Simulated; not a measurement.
# Li7Br3O2 (I4/mmm): equation of state

How stiff is Li7Br3O2 in PBE, and what volume does it want? The cell is scaled to several volumes.

Program: an electronic-structure code. These are calculated values, not measurements. Logs are shortened: lines on timing, memory, paths and dates and some standing lists are left out, and cuts for length are marked.

## (1) The structure

It takes space group I4/mmm (No. 139, tetragonal). Conventional cell: a = 4.035 Å, b = 4.035 Å, c = 21.610 Å, α = 90.00°, β = 90.00°, γ = 90.00°. Around Br (site symmetry 4/mmm) lie 12 Li at 2.85 Å. Br (site symmetry 4mm) is surrounded by 9 Li at 2.74 to 2.85 Å. O (site symmetry 4mm) is surrounded by 6 Li at 2.01 to 2.02 Å. Around Li (site symmetry 4mm) lie 1 O at 2.01 Å. Li (site symmetry 4/mmm) has 2 O at 2.02 Å as nearest neighbours. Around Li (site symmetry 2mm) lie 2 O at 2.02 Å.

## (2) Single point, PBE, 13.78 Å³/atom (volume scaled by 0.94)

Contents of input.yaml:

```yaml
crystal:
  lattice:
    - [-1.9763149743, 1.9763149743, 10.5844279047]
    - [1.9763149743, -1.9763149743, 10.5844279047]
    - [1.9763149743, 1.9763149743, -10.5844279047]
  atoms:
    - { symbol: Br, position: [0.5, 0.5, 0.0] }
    - { symbol: Br, position: [0.6866, 0.6866, 0.0] }
    - { symbol: Br, position: [0.3134, 0.3134, 0.0] }
    - { symbol: O, position: [0.9067, 0.9067, 0.0] }
    - { symbol: O, position: [0.0933, 0.0933, 0.0] }
    - { symbol: Li, position: [0.8135, 0.8135, 0.0] }
    - { symbol: Li, position: [0.1865, 0.1865, 0.0] }
    - { symbol: Li, position: [0.0, 0.0, 0.0] }
    - { symbol: Li, position: [0.9067, 0.4067, 0.5] }
    - { symbol: Li, position: [0.4067, 0.9067, 0.5] }
    - { symbol: Li, position: [0.0933, 0.5933, 0.5] }
    - { symbol: Li, position: [0.5933, 0.0933, 0.5] }
hamiltonian:
  xc: pbe
  pseudopotentials: { kind: paw }
kpoints:
  mp_grid: { grid: [9, 9, 9] }
scf:
  occupations: { method: fermi_dirac, width: 0.05 }
output:
  forces: true
  stress: true
  eigenvalues: true
```

Potentials or basis: built-in PAW.

Launch:

```console
dft run input.yaml --threads 4 --pin off --max-ram 11264MiB --backend cpu --events-out ev --progress --plain --runs-dir out
```

The log of the run:

```text
Warning: RAYON_NUM_THREADS=4 ignored (pool sized by the plan → 4); use --threads N
basis.fft_grid_basis auto: the FFT boxes are laid along the combinations [[1, 0, 1], [0, 1, 1], [0, 0, 1]] of the cell's own vectors, 3.953, 3.953 and 10.947 Å long. The dense box has 27×27×75 points. Along the cell's own vectors, as sized, it would have 75×75×75, 7.72 times as many. Of the 16 symmetry operations that the crystal satisfies within crystal.symmetry.tolerance (time reversal apart; of a slab, those that keep its plane) the dense box along the cell's own vectors carries 16, and the one as laid loses 12 of those. basis.fft_grid_basis: typed keeps the cell's own vectors: state it where this run's energies or levels are differenced outside the engine with another run's, or held beside a run that keeps those vectors.
Engine: dft, aarch64-unknown-linux-gnu
Pseudopotentials: kind: paw
Pseudopotential: Br, paw, valence charge 7, recommended cutoff 420 eV (normal), Br.paw
Pseudopotential: O, paw, valence charge 6, recommended cutoff 420 eV (normal), O.paw
Pseudopotential: Li, paw, valence charge 3, recommended cutoff 420 eV (normal), Li.paw
Functional definition: PBE
  parameter kappa = 0.804
  parameter beta = 0.06672455060314922
  exchange = pbe_x(kappa = kappa, mu = beta*pi^2/3)
  correlation = pbe_c(beta = beta)
Crystal: 12 atoms, lattice volume = 165.364 Å³
Basis set: ecut = 420 eV, 3287 PW (Γ), FFT grids on a1+a3, a2+a3, a3, exchange–correlation on 54×54×150 points (8 copies of the dense FFT grid, shifted against one another)
Bands: 39, of which v1, the nominal top of the filled ones, is band 27 counted from 1 (26 counted from 0)
Symmetry: 16 space group operations
Space group: I4/mmm (ITA 139), of the structure as read, at distance tolerance 5.5e-5 Å
k-points: 75 of 729
Non-local potential: Br, projectors of the file, l = 0: 2, l = 1: 2, l = 2: 2
Non-local potential: O, projectors of the file, l = 0: 2, l = 1: 2, l = 2: 1
Non-local potential: Li, projectors of the file, l = 0: 3, l = 1: 2, l = 2: 1
PAW form: soft (Blöchl's): semilocal exchange-correlation on the pseudo side does not see the compensation charge
PAW one-centre angular grid: Br, 110 points (default); XC on 64 Gauss nodes
PAW one-centre angular grid: O, 110 points (default); XC on 64 Gauss nodes
PAW one-centre angular grid: Li, 110 points (default); XC on 64 Gauss nodes
Initial density: superposition of atomic densities (neutral atoms: chi_scale 0, normalization atom), corrected by the library's trained network
Initial wavefunctions: pseudopotential atomic-orbital guess
Functional: x = pbe(κ = 0.804, μ = 0.2195149727645171), c = pbe(β = 0.06672455060314922)
SCF iter   1: F=—  HF=-10932.384102 eV  |F-HF|=—  |Δ(HF+E_count)|=         —  Δρ=9.46e-4  dr2=5.11e-3  ethr=1.77e-3  ⟨swp⟩=10.4  Hψ=17333  notcnv=0  defer=35
preconditioner: auto → Resta (q_TF=auto, 2.264 Å⁻¹)  ε∞=3.2  [insulator: Δε(μ)=4.349 eV  Ē_g=12.368 eV  σ=0.050 eV  W_gap=1.00  n_scr=34 (ndim 8)  ℏωp=18.3 eV  f_vac=0.000  D(μ)=0.00/eV (n_scr^D=0)  ε∞_Penn≈3.2]
SCF iter   2: F=—  HF=-10932.384979 eV  |F-HF|=—  |Δ(HF+E_count)|=   8.77e-4  Δρ=4.28e-4  dr2=7.58e-4  ethr=9.46e-6  ⟨swp⟩=2.1  Hψ=4682  notcnv=0  defer=115
SCF iter   3: F=—  HF=-10932.385037 eV  |F-HF|=—  |Δ(HF+E_count)|=   5.80e-5  Δρ=1.62e-4  dr2=6.38e-5  ethr=1.40e-6  ⟨swp⟩=2.1  Hψ=3495  notcnv=0  defer=18
automatic band count: iteration 3 solves 36 bands in place of 39: the levels show a gap, and the empty bands left out lie too high to hold charge; the band table lists the bands solved (type scf.n_extra_bands for more)
SCF iter   4: F=—  HF=-10932.384713 eV  |F-HF|=—  |Δ(HF+E_count)|=   3.24e-4  Δρ=5.41e-5  dr2=5.05e-6  ethr=1.18e-7  ⟨swp⟩=2.1  Hψ=3863  notcnv=0  defer=18
SCF iter   5: F=—  HF=-10932.384714 eV  |F-HF|=—  |Δ(HF+E_count)|=   9.68e-7  Δρ=6.20e-5  dr2=5.04e-6  ethr=9.35e-9  ⟨swp⟩=2.0  Hψ=3985  notcnv=0  defer=18
SCF iter   6: F=—  HF=-10932.384713 eV  |F-HF|=—  |Δ(HF+E_count)|=   9.80e-7  Δρ=8.49e-6  dr2=1.35e-7  ethr=9.33e-9  ⟨swp⟩=2.0  Hψ=3985  notcnv=0  defer=18
SCF iter   7: F=-10932.384713 eV  HF=-10932.384713 eV  |F-HF|=8.59e-10  |Δ(HF+E_count)|=   1.55e-9  Δρ=1.12e-6  dr2=2.36e-9  ethr=1.85e-10  ⟨swp⟩=9.1  Hψ=11287  notcnv=0
SCF 1 converged in 7 iterations: F = -10932.384713 eV  dr2 = 2.36e-9
SCF converged after 7 iterations
Free energy (F): -10932.384713 eV
Harris-Foulkes:  -10932.384713 eV  (|F-HF|=8.59e-10)
Internal energy: -10932.384713 eV  (E = F + TS)
E sigma→0 (E₀):  -10932.384713 eV
Fermi energy:    5.860451 eV
--- Per-component energies (eV) ---
  E_band       = -624.486450
  E_kinetic    = 912.603211
  E_local      = -2333.189701  (includes V_loc(G=0)·N_el)
  E_nonlocal   = 75.476979
  E_hartree    = 760.608900
  E_xc         = -1023.713927
  E_vxc        = -605.676508  (∫ρ·V_xc dr)
  E_paw        = -7203.072242  (= ΣΔE_a)
  E_vpaw       = -194.924095  (= ΣTr[D̂ρ^β])
  E_aug_tail   = 0.005057  (compensation charges beyond the density's cutoff)
  E_ewald      = -2121.102990
  E_smearing   = -0.000000  (= −TS)
  E_closure    = 0.000000  (closes the sum)
  Σ components = -10932.384713   (vs F -10932.384713, Δ=0.00e0)
--- Forces (eV/Å), atoms counted from 1 ---
  atom   1  Br    -0.00000000    -0.00000000     0.00000000
  atom   2  Br     0.00000000    -0.00000000     0.29268950
  atom   3  Br     0.00000000    -0.00000000    -0.29268950
  atom   4  O     -0.00000000     0.00000000    -0.06517069
  atom   5  O     -0.00000000     0.00000000     0.06517069
  atom   6  Li     0.00000000     0.00000000     0.41745712
  atom   7  Li    -0.00000000     0.00000000    -0.41745712
  atom   8  Li    -0.00000000     0.00000000    -0.00000000
  atom   9  Li    -0.00000000    -0.00000000    -0.03047737
  atom  10  Li     0.00000000     0.00000000    -0.03047737
  atom  11  Li     0.00000000     0.00000000     0.03047737
  atom  12  Li     0.00000000     0.00000000     0.03047737
  max |Σ_I F_I| component: 9.02e-17 eV/Å
--- Stress (GPa, compression-positive) ---
        1.062787       0.000000      -0.000000
        0.000000       1.062787      -0.000000
        0.000000       0.000000       0.935937
  P = ⅓ Tr σ = 1.0205 GPa (10.205 kbar)
--- Band table (eV; the first three rows and the last of 75) ---
  k-point 0: bands = ["-40.9899", "-40.9891", "-40.0646", "-40.0410", "-40.0254", "-40.0031", "-40.0030", "-11.5030", "-11.3261", "-10.9298", "-10.6820", "-10.5384", "0.0166", "0.3152", "0.9275", "0.9275", "1.1257", "1.1257", "1.2790", "1.8496", "1.8496", "2.6837", "2.7574", "2.7574", "3.1874", "3.2193", "3.2193", "7.9665", "9.3428", "9.4195", "9.5451", "9.6131", "10.7777", "10.8927", "11.6766", "12.0230"]
  k-point 1: bands = ["-40.9898", "-40.9891", "-40.0625", "-40.0387", "-40.0251", "-40.0053", "-40.0051", "-11.4609", "-11.3209", "-10.8839", "-10.7127", "-10.5462", "0.0236", "0.2359", "0.7661", "0.8783", "0.9187", "1.0104", "1.4541", "1.5844", "1.6565", "2.7732", "2.8327", "2.8785", "3.1414", "3.1471", "3.2455", "8.4290", "9.5150", "9.5935", "10.0104", "10.0425", "10.7416", "10.9517", "11.1978", "11.9392"]
  k-point 2: bands = ["-40.9894", "-40.9890", "-40.0574", "-40.0328", "-40.0241", "-40.0106", "-40.0105", "-11.3697", "-11.3181", "-10.7783", "-10.7489", "-10.5517", "0.1288", "0.1414", "0.3835", "0.4473", "0.5973", "0.6650", "1.1183", "1.2286", "1.8998", "2.7134", "2.8393", "2.8879", "3.1379", "3.3369", "3.3404", "9.0568", "9.9483", "10.1402", "10.8307", "10.9254", "10.9270", "11.0364", "11.0555", "11.3160"]
  k-point 74: bands = ["-40.9899", "-40.9891", "-40.0636", "-40.0398", "-40.0253", "-40.0042", "-40.0041", "-11.4639", "-11.3543", "-10.8274", "-10.7829", "-10.5242", "-0.1460", "0.5458", "0.7360", "0.8932", "0.8943", "1.4697", "1.4750", "1.4989", "1.6053", "2.6907", "2.7668", "2.8978", "3.0963", "3.2171", "3.2345", "8.5352", "9.0264", "9.2735", "9.7328", "10.0531", "10.7038", "10.9865", "11.9783", "12.3165"]
```

Run time: 8.1 s. Hardware: 4 threads of Arm Neoverse V1, shared host; peak memory 0.7 GiB.

What came out:

* Free energy: -10932.3847 eV
* Pressure: 1.0 GPa
* Largest force: 0.417 eV/Å
* Band gap on the k mesh: 4.41 eV, indirect (least direct gap 4.71 eV)

Caveat: odd divisions of the mesh miss points on the zone boundary, where band edges often lie, so the gap on the mesh can be too wide.

## (3) Single point, PBE, 14.07 Å³/atom (volume scaled by 0.96)

Edit input.yaml of step 2 so:

```diff
@@ -2,5 +2,5 @@
   lattice:
-    - [-1.9763149743, 1.9763149743, 10.5844279047]
-    - [1.9763149743, -1.9763149743, 10.5844279047]
-    - [1.9763149743, 1.9763149743, -10.5844279047]
+    - [-1.990233144, 1.990233144, 10.6589685853]
+    - [1.990233144, -1.990233144, 10.6589685853]
+    - [1.990233144, 1.990233144, -10.6589685853]
   atoms:
```

Potentials or basis: built-in PAW.

Launch:

```console
dft run input.yaml --threads 4 --pin off --max-ram 11264MiB --backend cpu --events-out ev --progress --plain --runs-dir out
```

Run time: 8.3 s. Hardware: 4 threads of Arm Neoverse V1, shared host; peak memory 0.71 GiB.

It converged, with:

```
Free energy            : -10932.3965 eV
Pressure               : 0.1 GPa
Largest force          : 0.444 eV/Å
Band gap on the k mesh : 4.28 eV, indirect (least direct gap 4.62 eV)
```

Caveat: odd divisions of the mesh miss points on the zone boundary, where band edges often lie, so the gap on the mesh can be too wide.

## (4) Single point, PBE, 14.37 Å³/atom (volume scaled by 0.98)

Edit input.yaml of step 3 so:

```diff
@@ -2,5 +2,5 @@
   lattice:
-    - [-1.990233144, 1.990233144, 10.6589685853]
-    - [1.990233144, -1.990233144, 10.6589685853]
-    - [1.990233144, 1.990233144, -10.6589685853]
+    - [-2.0039593236, 2.0039593236, 10.7324810364]
+    - [2.0039593236, -2.0039593236, 10.7324810364]
+    - [2.0039593236, 2.0039593236, -10.7324810364]
   atoms:
@@ -29 +29,5 @@
   eigenvalues: true
+  write_density: true
+  write_potential: true
+  elf: true
+  volumetric_format: npy
```

Launch:

```console
dft run input.yaml --threads 4 --pin off --max-ram 11264MiB --backend cpu --events-out ev --progress --plain --runs-dir out
```

Wall time 11 s (4 threads of Arm Neoverse V1, shared host); peak memory 0.75 GiB.

It converged, with:

- Free energy: -10932.3884 eV
- Pressure: -0.8 GPa
- Largest force: 0.469 eV/Å
- Band gap on the k mesh: 4.16 eV, indirect (least direct gap 4.50 eV)

Caveat: odd divisions of the mesh miss points on the zone boundary, where band edges often lie, so the gap on the mesh can be too wide.

## (5) Single point, PBE, 14.66 Å³/atom

Edit input.yaml of step 4 so:

```diff
@@ -2,5 +2,5 @@
   lattice:
-    - [-2.0039593236, 2.0039593236, 10.7324810364]
-    - [2.0039593236, -2.0039593236, 10.7324810364]
-    - [2.0039593236, 2.0039593236, -10.7324810364]
+    - [-2.0175, 2.0175, 10.805]
+    - [2.0175, -2.0175, 10.805]
+    - [2.0175, 2.0175, -10.805]
   atoms:
@@ -29,5 +29 @@
   eigenvalues: true
-  write_density: true
-  write_potential: true
-  elf: true
-  volumetric_format: npy
```

Launch:

```console
dft run input.yaml --threads 4 --pin off --max-ram 11264MiB --backend cpu --events-out ev --progress --plain --runs-dir out
```

Run time: 8.3 s. Hardware: 4 threads of Arm Neoverse V1, shared host; peak memory 0.72 GiB.

It converged, with:

| Property | Result |
| --- | --- |
| Free energy | -10932.3625 eV |
| Pressure | -1.6 GPa |
| Largest force | 0.491 eV/Å |
| Band gap on the k mesh | 4.05 eV, indirect (least direct gap 4.38 eV) |

Caveat: odd divisions of the mesh miss points on the zone boundary, where band edges often lie, so the gap on the mesh can be too wide.

## (6) Single point, PBE, 14.95 Å³/atom (volume scaled by 1.02)

Edit input.yaml of step 5 so:

```diff
@@ -2,5 +2,5 @@
   lattice:
-    - [-2.0175, 2.0175, 10.805]
-    - [2.0175, -2.0175, 10.805]
-    - [2.0175, 2.0175, -10.805]
+    - [-2.0308613165, 2.0308613165, 10.8765583768]
+    - [2.0308613165, -2.0308613165, 10.8765583768]
+    - [2.0308613165, 2.0308613165, -10.8765583768]
   atoms:
```

Potentials or basis: built-in PAW.

Launch:

```console
dft run input.yaml --threads 4 --pin off --max-ram 11264MiB --backend cpu --events-out ev --progress --plain --runs-dir out
```

Wall time 8.6 s (4 threads of Arm Neoverse V1, shared host); peak memory 0.75 GiB.

The run converged. Its results:

```
Free energy            : -10932.3205 eV
Pressure               : -2.3 GPa
Largest force          : 0.512 eV/Å
Band gap on the k mesh : 3.95 eV, indirect (least direct gap 4.27 eV)
```

Caveat: odd divisions of the mesh miss points on the zone boundary, where band edges often lie, so the gap on the mesh can be too wide.

## (7) Single point, PBE, 15.25 Å³/atom (volume scaled by 1.04)

Edit input.yaml of step 6 so:

```diff
@@ -2,5 +2,5 @@
   lattice:
-    - [-2.0308613165, 2.0308613165, 10.8765583768]
-    - [2.0308613165, -2.0308613165, 10.8765583768]
-    - [2.0308613165, 2.0308613165, -10.8765583768]
+    - [-2.0440490972, 2.0440490972, 10.9471873583]
+    - [2.0440490972, -2.0440490972, 10.9471873583]
+    - [2.0440490972, 2.0440490972, -10.9471873583]
   atoms:
```

Launch:

```console
dft run input.yaml --threads 4 --pin off --max-ram 11264MiB --backend cpu --events-out ev --progress --plain --runs-dir out
```

Run time: 8.9 s. Hardware: 4 threads of Arm Neoverse V1, shared host; peak memory 0.75 GiB.

Results (log left out):

* Free energy: -10932.2640 eV
* Pressure: -2.9 GPa
* Largest force: 0.532 eV/Å
* Band gap on the k mesh: 3.84 eV, indirect (least direct gap 4.16 eV)

Caveat: odd divisions of the mesh miss points on the zone boundary, where band edges often lie, so the gap on the mesh can be too wide.

[end of part 1 of 2]
